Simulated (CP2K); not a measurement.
**NbAl3: band structure with LDA**

Crystal: NbAl3.

```
Nb Al
1.0
     5.07689    0.00000    0.00000
     2.18155    4.58428    0.00000
    -3.62922   -2.29214    2.71102
Nb Al
1 3
Direct
  0.00000 0.00000 0.00000
  0.25000 0.75000 0.50000
  0.75000 0.25000 0.50000
  0.50000 0.50000 0.00000
```

The cell comes from a database or a generator and needn't be the stable form of this composition.

```yaml
Program: CP2K 2026.2
Task: band structure
Functional: LDA
Potentials_or_basis: GTH_POTENTIALS Nb GTH-PADE-q13, Al GTH-PADE-q3; TZVP-MOLOPT-PBE-GTH basis
Density_cutoff: 6123 eV
k_mesh: 10 × 10 × 10
Occupations: fermi-dirac, width 0.01 eV
Spin: no spin polarisation
SCF_solver: diagonalisation with k points
Quickstep_method: GPW
EPS_DEFAULT: 1.0E-9
EPS_SCF: 1.0E-6
MAX_SCF: 100
SCF_GUESS: ATOMIC
k_points_reduced_by_the_point_group: yes
Mesh_centred_on_Gamma: yes
CHOLESKY: OFF
EPS_EIGVAL: 1.0E-7
MIXING_METHOD: BROYDEN_MIXING
MIXING_ALPHA: 0.4
NBUFFER: 8
NGRIDS: 4
Basis_sets: Nb TZVP-MOLOPT-PBE-GTH-q13, Al TZVP-MOLOPT-PBE-GTH-q3
Potentials: Nb GTH-PADE-q13 of GTH_POTENTIALS, Al GTH-PADE-q3 of GTH_POTENTIALS
ADDED_MOS: "[17]"
Points_a_segment_of_the_path_NPOINTS: 6
Bands_added_on_the_path: 2
MPI_ranks: 3
REL_CUTOFF_Ry: 60 Ry
MIXING_BETA_1/bohr: 1.5 1/bohr
CUTOFF_of_the_grids: 450 Ry
```

```yaml
Pressure: -4.8 GPa
Band_gap_on_the_k_mesh: none (metal or under the smearing width)
Mulliken_charges: Nb -0.55; Al +0.14, +0.28 e
```

Stress tensor (GPa, compression positive):
```
-4.38  0.48  0.00
 0.48 -4.84  0.00
 0.00  0.00 -5.14
```

Levels at the corners of the path, in eV from the Fermi level:
| point | band 7 | band 8 | band 9 | band 10 | band 11 | band 12 | band 13 | band 14 | band 15 | band 16 |
| --- | --- | --- | --- | --- | --- | --- | --- | --- | --- | --- |
| Γ | -2.82 | -2.68 | -2.09 | -2.09 | 0.09 | 1.66 | 1.66 | 1.81 | 2.52 | 4.49 |
| X | -5.19 | -3.99 | -2.86 | -2.66 | -2.04 | 1.60 | 1.71 | 2.76 | 2.98 | 3.20 |
| Y | -5.08 | -3.78 | -2.75 | -2.10 | -1.91 | 1.29 | 1.79 | 2.18 | 3.59 | 3.89 |
| S | -6.03 | -2.07 | -1.66 | -1.28 | -0.21 | 1.19 | 2.04 | 2.62 | 3.01 | 3.97 |
| Γ | -2.82 | -2.68 | -2.09 | -2.09 | 0.09 | 1.66 | 1.66 | 1.81 | 2.52 | 4.49 |
| Z | -3.22 | -1.11 | -1.11 | -0.95 | -0.05 | -0.05 | 0.26 | 3.42 | 5.17 | 5.37 |
| S1 | -6.03 | -2.07 | -1.66 | -1.28 | -0.21 | 1.19 | 2.04 | 2.62 | 3.01 | 3.97 |
| N | -4.40 | -3.06 | -2.15 | -1.23 | -0.31 | 1.54 | 1.88 | 2.93 | 2.96 | 4.01 |
| P | -5.19 | -4.68 | -2.37 | -2.37 | -1.51 | 0.60 | 1.61 | 1.72 | 3.40 | 3.40 |
| Y1 | -5.08 | -3.78 | -2.75 | -2.10 | -1.91 | 1.29 | 1.79 | 2.18 | 3.58 | 3.89 |
| Z | -3.22 | -1.11 | -1.11 | -0.95 | -0.05 | -0.05 | 0.26 | 3.42 | 5.17 | 5.37 |
| X | -5.19 | -3.99 | -2.86 | -2.66 | -2.04 | 1.60 | 1.71 | 2.76 | 2.98 | 3.20 |
| P | -5.19 | -4.68 | -2.37 | -2.37 | -1.51 | 0.60 | 1.61 | 1.72 | 3.40 | 3.40 |

Wall time 84 s on 3 MPI ranks on Arm Neoverse V1, with other jobs on the host.

Caveat: Mulliken charges move with the basis; the basis of atomic orbitals isn't converged, which shifts pressures, moduli and gaps.
